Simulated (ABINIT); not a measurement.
# TiPd (Pm-3m) in ABINIT: settings compared

Aim: see how the results for TiPd move with the level of theory and the settings. Levels: PBEsol, LDA. Tasks: equation of state, band structure.

Program: ABINIT 10.8.3 (patched build). These are calculated values, not measurements. Logs are shortened: lines on timing, memory, paths and dates and some standing lists are left out, and cuts for length are marked. The log counts tension as positive stress, the text compression.

## Step 1: The structure

It takes space group Pm-3m (No. 221, cubic). The conventional cell has a = 3.180 Å, b = 3.180 Å, c = 3.180 Å, α = 90.00°, β = 90.00°, γ = 90.00°. Pd (site symmetry m-3m) is surrounded by 8 Ti at 2.75 Å. Around Ti (site symmetry m-3m) lie 8 Pd at 2.75 Å.

## Step 2: Equation of state, PBEsol

The input, run.abi:

```
# Datasets: one volume each
ndtset 7
getwfk -1
scalecart1 3*0.9795861087
scalecart2 3*0.9864848297
scalecart3 3*0.9932883884
scalecart4 3*1.0000000000
scalecart5 3*1.0066227096
scalecart6 3*1.0131594038
scalecart7 3*1.0196128224

# Pseudopotentials
pp_dirpath "./"
pseudos "Pd.GGA_PBE-JTH.xml, Ti.GGA_PBE-JTH.xml"

# Structure
acell 3*1.0
rprim
     6.0093290763     0.0000000000     0.0000000000
     0.0000000000     6.0093290763     0.0000000000
     0.0000000000     0.0000000000     6.0093290763
ntypat 2
znucl 46 22
natom 2
typat 1 2
xred
     0.0000000000     0.0000000000     0.0000000000
     0.5000000000     0.5000000000     0.5000000000

# Plane-wave basis
ecut 16.0
pawecutdg 32.0

# k points
kptopt 1
ngkpt 8 8 8
nshiftk 1
shiftk 0.0 0.0 0.0

# Exchange and correlation
ixc -116133

# Bands and occupations
nband 19
occopt 3
tsmear 0.05 eV

# SCF cycle
nstep 100
tolvrs 1.0e-9

# Output
iomode 3
prtwf 1
prtden 0
prteig 0
prtebands 0
enunit 2
```

Potentials or basis: JTH PAW PBE v2.0.

Started as:

```
$ abinit run.abi > log 2>&1
```

run.abo:

```text
.Version 10.8.3 of ABINIT
 DATASET    1 : space group Pm -3 m (#221); Bravais cP (primitive cubic)
================================================================================
 Values of the parameters that define the memory need for DATASET  1.
     intxc =       0    ionmov =       0      iscf =      17    lmnmax =      18
     lnmax =       6     mgfft =      24  mpssoang =       3    mqgrid =    3001
     natom =       2  nloc_mem =       2    nspden =       1   nspinor =       1
    nsppol =       1      nsym =      48    n1xccc =       1    ntypat =       2
    occopt =       3   xclevel =       2
       mpw =         647          nfft =       13824          nkpt =          35
 PAW method is used; the additional fine FFT grid is defined by:
   mgfftf=        30    nfftf =     27000
================================================================================
================================================================================
[... 71 lines left out ...]
 DATASET    7 : space group Pm -3 m (#221); Bravais cP (primitive cubic)
================================================================================
 Values of the parameters that define the memory need for DATASET  7.
     intxc =       0    ionmov =       0      iscf =      17    lmnmax =      18
     lnmax =       6     mgfft =      24  mpssoang =       3    mqgrid =    3001
     natom =       2  nloc_mem =       2    nspden =       1   nspinor =       1
    nsppol =       1      nsym =      48    n1xccc =       1    ntypat =       2
    occopt =       3   xclevel =       2
       mpw =         723          nfft =       13824          nkpt =          35
 PAW method is used; the additional fine FFT grid is defined by:
   mgfftf=        32    nfftf =     32768
================================================================================
================================================================================

--------------------------------------------------------------------------------
------------- Echo of variables that govern the present computation ------------
--------------------------------------------------------------------------------
 -outvars: echo values of preprocessed input variables --------
            acell      1.0000000000E+00  1.0000000000E+00  1.0000000000E+00 Bohr
              amu      1.06420000E+02  4.78800000E+01
             ecut      1.60000000E+01 Hartree
           enunit           2
           getwfk          -1
              ixc     -116133
           jdtset        1    2    3    4    5    6    7
         kptrlatt        8    0    0      0    8    0      0    0    8
          kptrlen1     4.70932423E+01
          kptrlen2     4.74248958E+01
          kptrlen3     4.77519743E+01
          kptrlen4     4.80746326E+01
          kptrlen5     4.83930169E+01
          kptrlen6     4.87072661E+01
          kptrlen7     4.90175118E+01
            natom           2
            nband          19
           ndtset           7
            ngfft          24      24      24
          ngfftdg1         30      30      30
          ngfftdg2         32      32      32
          ngfftdg3         32      32      32
          ngfftdg4         32      32      32
          ngfftdg5         32      32      32
          ngfftdg6         32      32      32
          ngfftdg7         32      32      32
             nkpt          35
            nstep         100
             nsym          48
           ntypat           2
           occopt           3
        pawecutdg      3.20000000E+01 Hartree
         pawxcdev           0
           prtden           0
        prtebands           0
           prteig           0
            rprim1     5.8866552858E+00  0.0000000000E+00  0.0000000000E+00
                       0.0000000000E+00  5.8866552858E+00  0.0000000000E+00
                       0.0000000000E+00  0.0000000000E+00  5.8866552858E+00
            rprim2     5.9281119704E+00  0.0000000000E+00  0.0000000000E+00
                       0.0000000000E+00  5.9281119704E+00  0.0000000000E+00
                       0.0000000000E+00  0.0000000000E+00  5.9281119704E+00
            rprim3     5.9689967936E+00  0.0000000000E+00  0.0000000000E+00
                       0.0000000000E+00  5.9689967936E+00  0.0000000000E+00
                       0.0000000000E+00  0.0000000000E+00  5.9689967936E+00
            rprim4     6.0093290763E+00  0.0000000000E+00  0.0000000000E+00
                       0.0000000000E+00  6.0093290763E+00  0.0000000000E+00
                       0.0000000000E+00  0.0000000000E+00  6.0093290763E+00
            rprim5     6.0491271177E+00  0.0000000000E+00  0.0000000000E+00
                       0.0000000000E+00  6.0491271177E+00  0.0000000000E+00
                       0.0000000000E+00  0.0000000000E+00  6.0491271177E+00
            rprim6     6.0884082642E+00  0.0000000000E+00  0.0000000000E+00
                       0.0000000000E+00  6.0884082642E+00  0.0000000000E+00
                       0.0000000000E+00  0.0000000000E+00  6.0884082642E+00
            rprim7     6.1271889802E+00  0.0000000000E+00  0.0000000000E+00
                       0.0000000000E+00  6.1271889802E+00  0.0000000000E+00
                       0.0000000000E+00  0.0000000000E+00  6.1271889802E+00
          spgroup         221
           tolvrs      1.00000000E-09
           tsmear      1.83746611E-03 Hartree
            typat      1  2
           useylm           1
           xangst1     0.0000000000E+00  0.0000000000E+00  0.0000000000E+00
                       1.5575419118E+00  1.5575419118E+00  1.5575419118E+00
           xangst2     0.0000000000E+00  0.0000000000E+00  0.0000000000E+00
                       1.5685108782E+00  1.5685108782E+00  1.5685108782E+00
           xangst3     0.0000000000E+00  0.0000000000E+00  0.0000000000E+00
                       1.5793285365E+00  1.5793285365E+00  1.5793285365E+00
           xangst4     0.0000000000E+00  0.0000000000E+00  0.0000000000E+00
                       1.5899999989E+00  1.5899999989E+00  1.5899999989E+00
           xangst5     0.0000000000E+00  0.0000000000E+00  0.0000000000E+00
                       1.6005301072E+00  1.6005301072E+00  1.6005301072E+00
           xangst6     0.0000000000E+00  0.0000000000E+00  0.0000000000E+00
                       1.6109234509E+00  1.6109234509E+00  1.6109234509E+00
           xangst7     0.0000000000E+00  0.0000000000E+00  0.0000000000E+00
                       1.6211843865E+00  1.6211843865E+00  1.6211843865E+00
            xcart1     0.0000000000E+00  0.0000000000E+00  0.0000000000E+00
                       2.9433276429E+00  2.9433276429E+00  2.9433276429E+00
            xcart2     0.0000000000E+00  0.0000000000E+00  0.0000000000E+00
                       2.9640559852E+00  2.9640559852E+00  2.9640559852E+00
            xcart3     0.0000000000E+00  0.0000000000E+00  0.0000000000E+00
                       2.9844983968E+00  2.9844983968E+00  2.9844983968E+00
            xcart4     0.0000000000E+00  0.0000000000E+00  0.0000000000E+00
                       3.0046645382E+00  3.0046645382E+00  3.0046645382E+00
            xcart5     0.0000000000E+00  0.0000000000E+00  0.0000000000E+00
                       3.0245635588E+00  3.0245635588E+00  3.0245635588E+00
            xcart6     0.0000000000E+00  0.0000000000E+00  0.0000000000E+00
                       3.0442041321E+00  3.0442041321E+00  3.0442041321E+00
            xcart7     0.0000000000E+00  0.0000000000E+00  0.0000000000E+00
                       3.0635944901E+00  3.0635944901E+00  3.0635944901E+00
             xred      0.0000000000E+00  0.0000000000E+00  0.0000000000E+00
                       5.0000000000E-01  5.0000000000E-01  5.0000000000E-01
            znucl       46.00000   22.00000

================================================================================

 chkinp: Checking input parameters for consistency, jdtset=   1.

 chkinp: Checking input parameters for consistency, jdtset=   2.
[... 42 lines left out ...]
 getcut: wavevector=  0.0000  0.0000  0.0000  ngfft=  30  30  30
         ecut(hartree)=     32.000   => boxcut(ratio)=   2.00130

--- Pseudopotential description ------------------------------------------------
- pspini: atom type   1  psp file is ./Pd.GGA_PBE-JTH.xml
 Pseudopotential format is: paw10
 basis_size (lnmax)=  6 (lmn_size= 18), orbitals=   0   0   1   1   2   2
 Spheres core radius: rc_sph= 2.51164926
 Shapefunction is SIN type: shapef(r)=[sin(pi*r/rshp)/(pi*r/rshp)]**2
 Radius for shape functions =  2.51164926
 Compensation charge density is not taken into account in XC energy/potential

- pspini: atom type   2  psp file is ./Ti.GGA_PBE-JTH.xml
 Pseudopotential format is: paw10
 basis_size (lnmax)=  6 (lmn_size= 18), orbitals=   0   0   1   1   2   2
 Spheres core radius: rc_sph= 2.30802695
 Shapefunction is BESSEL type: shapef(r,l)=aa(1,l)*jl(q(1,l)*r)+aa(2,l)*jl(q(2,l)*r)
 Radius for shape functions =  2.01037111
 Compensation charge density is not taken into account in XC energy/potential

   2.13095397E+03                                ecore*ucvol(ha*bohr**3)
--------------------------------------------------------------------------------

[... 1429 lines left out ...]
-Cartesian components of stress tensor (GPa)         [Pressure= -1.4513E+01 GPa]
- sigma(1 1)=  1.45127377E+01  sigma(3 2)=  0.00000000E+00
- sigma(2 2)=  1.45127377E+01  sigma(3 1)=  0.00000000E+00
- sigma(3 3)=  1.45127377E+01  sigma(2 1)=  0.00000000E+00

== END DATASET(S) ==============================================================
================================================================================

 -outvars: echo values of variables after computation  --------
            acell      1.0000000000E+00  1.0000000000E+00  1.0000000000E+00 Bohr
           etotal1    -1.8742100174E+02
           etotal2    -1.8742130920E+02
           etotal3    -1.8742105850E+02
           etotal4    -1.8742034459E+02
           etotal5    -1.8741923937E+02
           etotal6    -1.8741773950E+02
           etotal7    -1.8741591696E+02
            fcart1    -0.0000000000E+00 -0.0000000000E+00 -0.0000000000E+00
                      -0.0000000000E+00 -0.0000000000E+00 -0.0000000000E+00
            fcart2    -0.0000000000E+00 -0.0000000000E+00 -0.0000000000E+00
                      -0.0000000000E+00 -0.0000000000E+00 -0.0000000000E+00
            fcart3    -0.0000000000E+00 -0.0000000000E+00 -0.0000000000E+00
                      -0.0000000000E+00 -0.0000000000E+00 -0.0000000000E+00
            fcart4    -0.0000000000E+00 -0.0000000000E+00 -0.0000000000E+00
                      -0.0000000000E+00 -0.0000000000E+00 -0.0000000000E+00
            fcart5    -0.0000000000E+00 -0.0000000000E+00 -0.0000000000E+00
                      -0.0000000000E+00 -0.0000000000E+00 -0.0000000000E+00
[... 38 lines left out ...]
                       0.0000000000E+00  0.0000000000E+00  0.0000000000E+00
           xangst1     0.0000000000E+00  0.0000000000E+00  0.0000000000E+00
                       1.5575419118E+00  1.5575419118E+00  1.5575419118E+00
           xangst2     0.0000000000E+00  0.0000000000E+00  0.0000000000E+00
                       1.5685108782E+00  1.5685108782E+00  1.5685108782E+00
           xangst3     0.0000000000E+00  0.0000000000E+00  0.0000000000E+00
                       1.5793285365E+00  1.5793285365E+00  1.5793285365E+00
           xangst4     0.0000000000E+00  0.0000000000E+00  0.0000000000E+00
                       1.5899999989E+00  1.5899999989E+00  1.5899999989E+00
           xangst5     0.0000000000E+00  0.0000000000E+00  0.0000000000E+00
                       1.6005301072E+00  1.6005301072E+00  1.6005301072E+00
           xangst6     0.0000000000E+00  0.0000000000E+00  0.0000000000E+00
                       1.6109234509E+00  1.6109234509E+00  1.6109234509E+00
           xangst7     0.0000000000E+00  0.0000000000E+00  0.0000000000E+00
                       1.6211843865E+00  1.6211843865E+00  1.6211843865E+00
             xred      0.0000000000E+00  0.0000000000E+00  0.0000000000E+00
                       5.0000000000E-01  5.0000000000E-01  5.0000000000E-01
 Calculation completed.
```

It took 4.9 min on 1 thread of Arm Neoverse V1, shared host; peak memory 0.14 GiB.

What came out:

| Quantity | Value |
| --- | --- |
| Equilibrium volume | 15.45 Å³/atom (rough: see the caveat) |
| Bulk modulus | 172 GPa (rough) |

Energy against volume, from the lowest point:
```csv
volume (Å³/atom),energy (meV/atom)
15.114,4.18
15.436,0.00
15.757,3.41
16.079,13.12
16.400,28.16
16.722,48.57
17.043,73.37
```

Caveat: the cutoff is too short for stress, so the log's stress isn't used; pressures at fixed basis lie under the slope of the energies; the PAW data sets were made with another functional, which shifts forces and pressure a little; the fit is rough or its minimum lies at the end of the range.

## Step 3: Equation of state, LDA

run.abi, as its differences from that of step 2:

```diff
@@ -13,10 +13,10 @@
 pp_dirpath "./"
-pseudos "Pd.GGA_PBE-JTH.xml, Ti.GGA_PBE-JTH.xml"
+pseudos "Pd.LDA_PW-JTH.xml, Ti.LDA_PW-JTH.xml"
 
 # Structure
-acell 3*1.0
+acell 6.0093290763 6.0093290763 6.0093290763
 rprim
-     6.0093290763     0.0000000000     0.0000000000
-     0.0000000000     6.0093290763     0.0000000000
-     0.0000000000     0.0000000000     6.0093290763
+     1.0000000000     0.0000000000     0.0000000000
+     0.0000000000     1.0000000000     0.0000000000
+     0.0000000000     0.0000000000     1.0000000000
 ntypat 2
@@ -30,4 +30,4 @@
 # Plane-wave basis
-ecut 16.0
-pawecutdg 32.0
+ecut 18.0
+pawecutdg 36.0
 
@@ -40,3 +40,3 @@
 # Exchange and correlation
-ixc -116133
+ixc 7
```

Potentials or basis: JTH PAW LDA v2.0.

Started as:

```
$ abinit run.abi > log 2>&1
```

It took 4.3 min on 1 thread of Arm Neoverse V1, shared host; peak memory 0.13 GiB.

The run converged. Its results:

```
Equilibrium volume : 14.95 Å³/atom (rough: see the caveat)
Bulk modulus       : 182 GPa (rough)
```

Energy against volume, from the lowest point:
| volume (Å³/atom) | energy (meV/atom) |
| --- | --- |
| 15.114 | 0.00 |
| 15.436 | 7.40 |
| 15.757 | 21.23 |
| 16.079 | 40.93 |
| 16.400 | 65.92 |
| 16.722 | 95.44 |
| 17.043 | 128.99 |

Caveat: the cutoff is too short for stress, so the log's stress isn't used; pressures at fixed basis lie under the slope of the energies; the minimum lies near or beyond the end of the volumes run.

(Continued in part 2 of 2.)
